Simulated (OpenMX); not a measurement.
# AlN (P6_3mc) in OpenMX: further runs

Runs on AlN. Level: LDA. Tasks: band structure, single point, equation of state.

Everything below comes from runs of OpenMX 3.8.5. Logs are shortened: lines on timing, memory, paths and dates and some standing lists are left out, and cuts for length are marked.

**The experiment to reproduce.**

“Self-assembly of well-separated AlN nanowires directly on sputtered metallic TiN films”, 2019, arxiv:1910.07391 quotes, for a bulk crystal of AlN at 10 K: band gap 6.034 eV (an exciton energy, a little under the gap).

The runs below are set against these values where they give the same quantity.

**1. The structure**

Symmetry: P6_3mc, No. 186, hexagonal system. The conventional cell has a = 3.113 Å, b = 3.113 Å, c = 4.981 Å, α = 90.00°, β = 90.00°, γ = 120.00°. Al (site symmetry 3m) has 4 N at 1.89 Å as nearest neighbours. N (site symmetry 3m) is surrounded by 4 Al at 1.89 Å.

**2. Band structure, LDA**

AlN.dat

```
System.CurrrentDirectory             ./
System.Name                          AlN
DATA.PATH                            ./DFT_DATA13
level.of.stdout                      1
level.of.fileout                     1
Species.Number                       2
<Definition.of.Atomic.Species
  Al  Al7.0-s2p2d1           Al_CA13
  N   N6.0-s2p2d1            N_CA13
Definition.of.Atomic.Species>

Atoms.Number                         4
Atoms.SpeciesAndCoordinates.Unit     FRAC
<Atoms.SpeciesAndCoordinates
    1  Al    0.6666666667    0.3333333333    0.5000000000   1.500  1.500
    2  Al    0.3333333333    0.6666666667    0.0000000000   1.500  1.500
    3  N     0.6666666667    0.3333333333    0.8800000000   2.500  2.500
    4  N     0.3333333333    0.6666666667    0.3800000000   2.500  2.500
Atoms.SpeciesAndCoordinates>

Atoms.UnitVectors.Unit               Ang
<Atoms.UnitVectors
     3.1130000000    0.0000000000    0.0000000000
    -1.5565000000    2.6959370820    0.0000000000
     0.0000000000    0.0000000000    4.9810000000
Atoms.UnitVectors>

scf.XcType                           LDA
scf.SpinPolarization                 off
scf.ElectronicTemperature            580.226
scf.energycutoff                     400.0
scf.maxIter                          100
scf.EigenvalueSolver                 band
scf.Kgrid                            11 11 7
scf.Mixing.Type                      rmm-diisk
scf.Init.Mixing.Weight               0.05
scf.Min.Mixing.Weight                0.001
scf.Max.Mixing.Weight                0.3
scf.Mixing.History                   25
scf.Mixing.StartPulay                8
scf.criterion                        1.0e-8
scf.stress.tensor                    on
MD.Type                              nomd
Band.dispersion                      on
Band.Nkpath                          9
<Band.kpath
   17   0.000000  0.000000  0.000000    0.500000  0.000000  0.000000  G M
   10   0.500000  0.000000  0.000000    0.333333  0.333333  0.000000  M K
   20   0.333333  0.333333  0.000000    0.000000  0.000000  0.000000  K G
    9   0.000000  0.000000  0.000000    0.000000  0.000000  0.500000  G A
   17   0.000000  0.000000  0.500000    0.500000  0.000000  0.500000  A L
   10   0.500000  0.000000  0.500000    0.333333  0.333333  0.500000  L H
   20   0.333333  0.333333  0.500000    0.000000  0.000000  0.500000  H A
    9   0.500000  0.000000  0.500000    0.500000  0.000000  0.000000  L M
    9   0.333333  0.333333  0.000000    0.333333  0.333333  0.500000  K H
Band.kpath>
```

Potentials or basis: OpenMX 2013 LDA set, Al7.0-s2p2d1, N6.0-s2p2d1, grid cutoff 400 Ry.

Command:

```bash
$ openmx AlN.dat -nt 1 > AlN.std
```

AlN.out:

```text
Required cutoff energy (Ryd) for 3D-grids = 400.0000
      Used cutoff energy (Ryd) for 3D-grids = 389.3880, 389.3880, 401.0250
  Num. of grids of a-, b-, and c-axes = 32, 32, 60

  Num.Grid1.    32
  Num.Grid2.    32
  Num.Grid3.    60

  Cell_Volume =    282.099243889140 (Bohr^3)
  GridVol     =      0.004591459048 (Bohr^3)
  Cell vectors (bohr) of the grid cell (gtv)
    gtv_a =  0.183834906326,  0.000000000000,  0.000000000000
    gtv_b = -0.091917453163,  0.159205698982,  0.000000000000
    gtv_c =  0.000000000000,  0.000000000000,  0.156878752485
    |gtv_a| =  0.183834906326
    |gtv_b| =  0.183834906327
    |gtv_c| =  0.156878752485

***********************************************************

***********************************************************
                  SCF history at MD= 1
***********************************************************

   SCF=   1  NormRD=  1.000000000000  Uele= -9.255999427008
   SCF=   2  NormRD=  3.116881752605  Uele= -9.079399318066
   SCF=   3  NormRD=  3.082710612365  Uele= -9.067315032934
   SCF=   4  NormRD=  1.585050324471  Uele= -8.535096316677
   SCF=   5  NormRD=  0.744717583068  Uele= -8.183092225718
   SCF=   6  NormRD=  0.502580348159  Uele= -8.058647921097
   SCF=   7  NormRD=  0.365019989903  Uele= -8.011056043819
   SCF=   8  NormRD=  0.262780031314  Uele= -7.988449316406
   SCF=   9  NormRD=  0.024123595287  Uele= -7.953131807649
   SCF=  10  NormRD=  0.004202244986  Uele= -7.946697874171
   SCF=  11  NormRD=  0.000249522790  Uele= -7.946443354722
   SCF=  12  NormRD=  0.000015130847  Uele= -7.946517943940
   SCF=  13  NormRD=  0.000006908199  Uele= -7.946519901557
   SCF=  14  NormRD=  0.000001518241  Uele= -7.946518111227
   SCF=  15  NormRD=  0.000000224185  Uele= -7.946517683798
   SCF=  16  NormRD=  0.000000031547  Uele= -7.946517619910
   SCF=  17  NormRD=  0.000000002913  Uele= -7.946517608486
   SCF=  18  NormRD=  0.000000001364  Uele= -7.946517609000

***********************************************************
        Total energy (Hartree) at MD = 1
***********************************************************

  Uele.         -7.946517609000

  Ukin.         16.948438747050
  UH0.        -480.861783512756
  UH1.           0.093270053413
  Una.         -17.492980373581
  Unl.           0.403990363611
  Uxc0.         -3.992820868044
  Uxc1.         -3.992820868044
  Ucore.       463.645038214650
  Uhub.          0.000000000000
  Ucs.           0.000000000000
  Uzs.           0.000000000000
  Uzo.           0.000000000000
  Uef.           0.000000000000
  UvdW           0.000000000000
  Utot.        -25.249668243700

  Note:
[... 19 lines left out ...]
  (see also PRB 72, 045121(2005) for the energy contributions)

  Chemical potential (Hartree)      -0.234375000000

***********************************************************
           Eigenvalues (Hartree) of SCF KS-eq.
***********************************************************

   Chemical Potential (Hatree) =  -0.23437500000000
   Number of States            =  16.00000000000000
   Eigenvalues
              Up-spin           Down-spin

   kloop=0
   k1=  -0.45454 k2=  -0.45455 k3=  -0.42857

    1   -0.77115492547967  -0.77115492547967
    2   -0.76557512309617  -0.76557512309617
    3   -0.51376342563848  -0.51376342563848
    4   -0.50446534237835  -0.50446534237835
    5   -0.38832665483298  -0.38832665483298
    6   -0.37323063243304  -0.37323063243304
    7   -0.35297555043019  -0.35297555043019
    8   -0.33870666665760  -0.33870666665760
    9   -0.10814982726979  -0.10814982726979
   10   -0.08925153440658  -0.08925153440658
   11    0.03240760771263   0.03240760771263
   12    0.05479563326046   0.05479563326046
   13    0.10755293839018   0.10755293839018
   14    0.13500230102432   0.13500230102432
   [... 38 higher levels ...]

   kloop=1
   k1=  -0.45454 k2=  -0.45455 k3=  -0.28571

    1   -0.77645714492794  -0.77645714492794
    2   -0.76096192701393  -0.76096192701393
    3   -0.51426682582344  -0.51426682582344
[... 42 lines left out ...]
   sum over m      0.052383912  0.052383912   0.104767825   0.000000000
   sum over m+mul  0.395672088  0.395672088   0.791344175   0.000000000
  d3z^2-r^2   0    0.077076412  0.077076412   0.154152823   0.000000000
  dx^2-y^2    0    0.069324142  0.069324142   0.138648285   0.000000000
  dxy         0    0.069323951  0.069323951   0.138647902   0.000000000
  dxz         0    0.059260870  0.059260870   0.118521740   0.000000000
  dyz         0    0.059260967  0.059260967   0.118521933   0.000000000
   sum over m      0.334246342  0.334246342   0.668492683   0.000000000
   sum over m+mul  0.334246342  0.334246342   0.668492683   0.000000000

    3    N          Up spin      Down spin     Sum           Diff
            multiple
  s           0    0.832641917  0.832641917   1.665283834   0.000000000
   sum over m      0.832641917  0.832641917   1.665283834   0.000000000
  s           1    0.003127315  0.003127315   0.006254630   0.000000000
   sum over m      0.003127315  0.003127315   0.006254630   0.000000000
   sum over m+mul  0.835769232  0.835769232   1.671538465   0.000000000
  px          0    0.700768302  0.700768302   1.401536605   0.000000000
  py          0    0.700767898  0.700767898   1.401535795   0.000000000
  pz          0    0.702476317  0.702476317   1.404952633   0.000000000
   sum over m      2.104012517  2.104012517   4.208025034   0.000000000
  px          1   -0.003045119 -0.003045119  -0.006090239   0.000000000
  py          1   -0.003045144 -0.003045144  -0.006090289   0.000000000
  pz          1   -0.004530694 -0.004530694  -0.009061389   0.000000000
   sum over m     -0.010620958 -0.010620958  -0.021241916   0.000000000
   sum over m+mul  2.093391559  2.093391559   4.186783117   0.000000000
  d3z^2-r^2   0    0.001350296  0.001350296   0.002700591   0.000000000
  dx^2-y^2    0    0.001150815  0.001150815   0.002301631   0.000000000
  dxy         0    0.001150812  0.001150812   0.002301623   0.000000000
  dxz         0    0.001126548  0.001126548   0.002253096   0.000000000
  dyz         0    0.001126552  0.001126552   0.002253103   0.000000000
   sum over m      0.005905022  0.005905022   0.011810045   0.000000000
   sum over m+mul  0.005905022  0.005905022   0.011810045   0.000000000

    4    N          Up spin      Down spin     Sum           Diff
            multiple
  s           0    0.832641917  0.832641917   1.665283834   0.000000000
   sum over m      0.832641917  0.832641917   1.665283834   0.000000000
  s           1    0.003127315  0.003127315   0.006254630   0.000000000
   sum over m      0.003127315  0.003127315   0.006254630   0.000000000
   sum over m+mul  0.835769232  0.835769232   1.671538465   0.000000000
  px          0    0.700768302  0.700768302   1.401536605   0.000000000
  py          0    0.700767898  0.700767898   1.401535795   0.000000000
  pz          0    0.702476317  0.702476317   1.404952633   0.000000000
   sum over m      2.104012517  2.104012517   4.208025034   0.000000000
  px          1   -0.003045119 -0.003045119  -0.006090239   0.000000000
  py          1   -0.003045144 -0.003045144  -0.006090289   0.000000000
  pz          1   -0.004530694 -0.004530694  -0.009061389   0.000000000
   sum over m     -0.010620958 -0.010620958  -0.021241916   0.000000000
   sum over m+mul  2.093391559  2.093391559   4.186783117   0.000000000
  d3z^2-r^2   0    0.001350296  0.001350296   0.002700591   0.000000000
  dx^2-y^2    0    0.001150815  0.001150815   0.002301631   0.000000000
  dxy         0    0.001150812  0.001150812   0.002301623   0.000000000
  dxz         0    0.001126548  0.001126548   0.002253096   0.000000000
  dyz         0    0.001126552  0.001126552   0.002253103   0.000000000
   sum over m      0.005905022  0.005905022   0.011810045   0.000000000
   sum over m+mul  0.005905022  0.005905022   0.011810045   0.000000000

***********************************************************
       xyz-coordinates (Ang) and forces (Hartree/Bohr)
***********************************************************

<coordinates.forces
  4
    1    Al     1.55650   0.89865   2.49050   0.000000016266  0.000274627871 -0.001178168203
    2    Al    -0.00000   1.79729   0.00000  -0.000000015798 -0.000274627906 -0.001178168204
    3     N     1.55650   0.89865   4.38328   0.000000000662  0.000220090453  0.001200742626
    4     N    -0.00000   1.79729   1.89278  -0.000000001131 -0.000220090418  0.001200742627
coordinates.forces>

***********************************************************
       Fractional coordinates of the final structure
***********************************************************

     1     Al     0.66666666670000   0.33333333330000   0.50000000000000
     2     Al     0.33333333330000   0.66666666670000   0.00000000000000
     3      N     0.66666666670000   0.33333333330000   0.88000000000000
     4      N     0.33333333330000   0.66666666670000   0.38000000000000
```

It took 2.7 min on 1 thread of Arm Neoverse V1, shared host; peak memory 0.81 GiB.

What came out:

- Free energy: -687.0785 eV
- Pressure: -5.1 GPa
- Largest force: 0.063 eV/Å
- Band gap on the k mesh: 4.93 eV, direct
- Band gap along the path: 4.89 eV, indirect (least direct gap 4.93 eV)
- Mulliken charges: Al +0.87; N -0.87 e

Forces on the atoms (eV/Å):
```
Al   0.000  0.014 -0.061
Al   0.000 -0.014 -0.061
N    0.000  0.011  0.062
N    0.000 -0.011  0.062
```

Levels at the corners of the path, in eV from the valence-band top:
| point | band 4 | band 5 | band 6 | band 7 | band 8 | band 9 | band 10 | band 11 | band 12 | band 13 |
| --- | --- | --- | --- | --- | --- | --- | --- | --- | --- | --- |
| Γ | -0.90 | -0.90 | -0.23 | -0.23 | 0.00 | 4.93 | 6.91 | 10.98 | 10.98 | 11.15 |
| M | -4.27 | -3.46 | -2.17 | -1.88 | -0.71 | 5.64 | 5.65 | 9.06 | 10.20 | 10.81 |
| K | -3.89 | -3.89 | -2.52 | -2.49 | -2.49 | 4.95 | 8.20 | 9.70 | 9.70 | 11.77 |
| Γ | -0.90 | -0.90 | -0.23 | -0.23 | 0.00 | 4.93 | 6.91 | 10.98 | 10.98 | 11.15 |
| A | -3.39 | -0.56 | -0.56 | -0.56 | -0.56 | 7.01 | 7.01 | 10.61 | 10.61 | 11.43 |
| L | -5.74 | -1.53 | -1.53 | -1.43 | -1.43 | 5.23 | 5.23 | 9.29 | 9.29 | 12.10 |
| H | -4.96 | -3.99 | -3.99 | -0.86 | -0.86 | 7.31 | 7.31 | 7.86 | 7.86 | 12.05 |
| A|L | -3.39 | -0.56 | -0.56 | -0.56 | -0.56 | 7.01 | 7.01 | 10.61 | 10.61 | 11.43 |
| M|K | -4.27 | -3.46 | -2.17 | -1.88 | -0.71 | 5.64 | 5.65 | 9.06 | 10.20 | 10.81 |
| H | -4.96 | -3.99 | -3.99 | -0.86 | -0.86 | 7.31 | 7.31 | 7.86 | 7.86 | 12.05 |

Caveat: Mulliken charges move with the basis; the basis of atomic orbitals isn't converged, which shifts pressures, moduli and gaps.

[end of part 1 of 2]
